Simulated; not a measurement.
# Stationary points along a deformation path in YOF

Theory: DFT PBE, scalar-relativistic, plane waves, PAW. Cutoff 420 eV, Γ-centred 12×12×12 k-points, Gaussian smearing of 0.05 eV. No spin polarisation. Energies are free energies at this smearing, counted from the undisturbed cell; pressure is positive in compression.

Reference structure (relaxed at this level; it needn't be the usual structure):

```
Y O F
1.0
     1.90975    1.10260    6.36963
    -1.90975    1.10260    6.36963
     0.00000   -2.20519    6.36963
Y O F
2 2 2
Cartesian
  0.0000 0.0000 4.6020
  0.0000 0.0000 14.5069
  0.0000 0.0000 2.3277
  0.0000 0.0000 16.7812
  0.0000 0.0000 7.0717
  0.0000 0.0000 12.0372
```

At fixed volume and fractional coordinates, lengths along (0.000, 0.000, 1.000) are scaled against those across it; ρ is that ratio over its starting value. V = 13.412 Å³/atom. Δσ is the stress along the axis less the mean stress across it (compression positive).

```csv
ρ,ΔE (meV/atom),Δσ (GPa),space group
0.800,258.3,51.01,R-3m
0.850,121.2,31.03,R-3m
0.920,27.4,12.69,R-3m
0.960,6.1,5.54,R-3m
1.000,0.0,0.00,R-3m
1.050,7.5,-5.31,R-3m
1.100,26.8,-9.40,R-3m
1.200,87.7,-15.48,R-3m
1.300,168.1,-20.50,R-3m
```

Task: How does the stress give the slope of the energy, and where is the energy stationary?

Result: Along the path d ln(length) is 2/3 d ln ρ on the axis and −1/3 d ln ρ across it, so dE/d ln ρ = −(2/3) V Δσ: the energy falls with ρ where Δσ is positive. Δσ vanishes or changes sign at ρ = 1.000 (R-3m), a minimum at 0.0 meV/atom. Pairs of stationary points between two samples would go unseen, and could change a minimum read from distant neighbours into a maximum.

Task: Integrate that slope from ρ = 1 to 0.850 by the trapezoid rule.

Result: With V/N in Å³ and 1 eV/Å³ = 160.2 GPa the slopes at ρ = 1.000, 0.960, 0.920, 0.850 are 0, -309, -708, -1732 meV/atom per unit of ln ρ. The steps add 6.3 + 21.7 + 96.6 = 124.5 meV/atom, against 121.2 from the energies; the trapezoid rule misses the curvature of the slope within each step.

Forces appear on the atoms along this scan, and letting them relax would lower the energy and soften the response.

Cost: 9 runs of about 0.91 core-minutes in all, on AMD EPYC 9R45 (Zen 5) (shared hosts).